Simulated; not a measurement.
# NbRu: the effect of functional

NbRu:

```xyz
2
Lattice="3.2464 0.0000 0.0000 0.0000 3.2464 0.0000 0.0000 0.0000 3.2464" Properties=species:S:1:pos:R:3 pbc="T T T"
Ru    1.6232    1.6232    1.6232
Nb    0.0000    0.0000    0.0000
```

The cell isn't the ideal one: volume scaled by 1.06.

Alike in all runs:

- Program: an electronic-structure code
- Task: single point
- Potentials or basis: built-in PAW
- k mesh: 8 × 8 × 8
- Occupations: fermi-dirac, width 0.05 eV
- Spin: no spin polarisation

| functional | cutoff | pressure (GPa) |
| --- | --- | --- |
| LDA | 420 eV (not typed: the program's choice for these potentials) | ? |
| PBEsol | 420 eV (not typed: the program's choice for these potentials) | -20.3 |
| r2SCAN | 500 eV (not typed: the program's choice for these potentials) | -16.7 |

Question: What does the run with functional LDA give?

Answer: Pressure -24.4 GPa.

Caveats: the PAW data sets come from PBE, with cores solved anew for the run's functional, which leaves a small shift of forces and pressure.

Wall time of the runs with 2 atoms in the input: LDA single point, 1.7 s; PBEsol single point, 1.7 s; r2SCAN single point, 3.4 s. They ran on 2 threads of Intel Xeon at 2.5 GHz (Skylake/Cascade Lake). This isn't a like-for-like benchmark. The hosts were shared, so the times are rough. The program was a development build.
